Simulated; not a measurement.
Conduction electrons in BaZn (Pm-3m)

```
Ba Zn
1.0
     4.08054    0.00000    0.00000
     0.00000    4.08054    0.00000
     0.00000    0.00000    4.08054
Ba Zn
1 1
Direct
  0.00000 0.00000 0.00000
  0.50000 0.50000 0.50000
```

Conventional cell: a = 4.081 Å, b = 4.081 Å, c = 4.081 Å, α = 90.00°, β = 90.00°, γ = 90.00°. Ba (atom 1) is surrounded by 8 Zn at 3.53 Å. Zn (atom 2) is surrounded by 8 Ba at 3.53 Å.

Unless marked otherwise, the numbers come from r²SCAN, all-electron LAPW, scalar-relativistic. k mesh 10×10×10, fine mesh 16×16×16, Fermi-Dirac smearing of 0.100 eV, basis error target 1 meV/atom. The cell was relaxed by PAW under this functional. This phase needn't be the one found at ambient conditions.

Levels and slopes are solved on a 16×16×16 mesh, and each state is taken as quadratic over its cell.

What is the density of states at the Fermi level, and which bare Sommerfeld coefficient follows?

N(E_F) = 0.71 states/eV/atom (both spins), so γ = (π²/3) k_B² N(E_F) = 1.67 mJ/(mol-atom K²) without electron-phonon or spin-fluctuation enhancement.

What Drude plasma energy and σ/τ do the band velocities give?

(ħω_p,α)² = (e²/ε₀VN_k) Σ_nkσ (∂E/∂k_α)² δ(E − E_F) gives ħω_p = (5.03, 5.03, 5.03) eV along x, y, z, and σ/τ = ε₀ω_p² = 5.16×10²⁰ Ω⁻¹m⁻¹s⁻¹ along x. Weighted by the density of states, the mean Fermi speed is 0.664×10⁶ m/s; the surface has an area of 11.3 Å⁻² for each spin direction.

Which bands cross the Fermi level, and what do they carry?

```
band  filled part  N (states/eV/cell)  speed (10⁶ m/s)  5th to 95th percentile  area (Å⁻²)        filling
   1         0.79               0.828            0.669            0.49 to 0.90        6.66  partly filled
   2         0.20               0.547            0.612            0.57 to 0.64        4.02  partly filled
   3         0.01              0.0454             1.19            1.15 to 1.22       0.649   nearly empty
```

Map the plane k₃ = 0 of the mesh: how many bands lie under the Fermi level at each point, counted from the least on the plane?

k₁ runs to the right and k₂ upwards, each from −½ to ½ with 0 in the middle (the axes needn't be at right angles):
```
0011111111111110
1111111111111111
1111111111111111
1111100000001111
1111000000000111
1111000000000111
1111000000000111
1111000000000111
1111000000000111
1111000000000111
1111000000000111
1111100000001111
1111111111111111
1111111111111111
0011111111111110
0011111111111110
```

On PAW files the program sums the optical response inside the mesh cells, interband lines and its own Drude term. Where does ε₁ rise through zero (a sharp plasmon if ε₂ is small there), and how much light is reflected?

```
Fine mesh                         : 16, 16, 16
Window top                        : 20 eV
Line width                        : 0.2 eV
Drude damping                     : 0.1 eV
ε₁ rises through zero at x        : 3.53, 8.45 eV
ε₂ there x                        : 2.92, 0.63
Plasma energy (x, y, z)           : 4.92, 4.92, 4.92 eV
Reflectivity at 1 eV, x-polarised : 0.716
Reflectivity at 2 eV, x-polarised : 0.5455
Reflectivity at 3 eV, x-polarised : 0.5507
```

The plasma energy here is the program's own sum at the run's smearing; it differs from the value above by up to 2 %, through mesh and smearing.

What does PAW give for the same cell?

N(E_F) = 0.71 states/eV/atom and ħω_p,x = 5.03 eV.

Caveats: filled d bands lie too high at this level, so their transitions start too early; these sums move with the mesh, by several per cent and more for small sheets; frozen-core PAW files fitted under PBE, their cores solved anew for the functional of the run.

Of two timed runs behind this (r2SCAN band structure; inputs of 2 atoms), the shorter took 3 min of wall time and the longer 4.2 min, on one thread of Arm Neoverse V2. Launch command: `dft run input.yaml --threads 1 --pin off --max-ram 3072MiB --backend cpu --events-out ev --progress --plain --runs-dir out`. The hosts were shared, so the times are rough. The program was a development build.
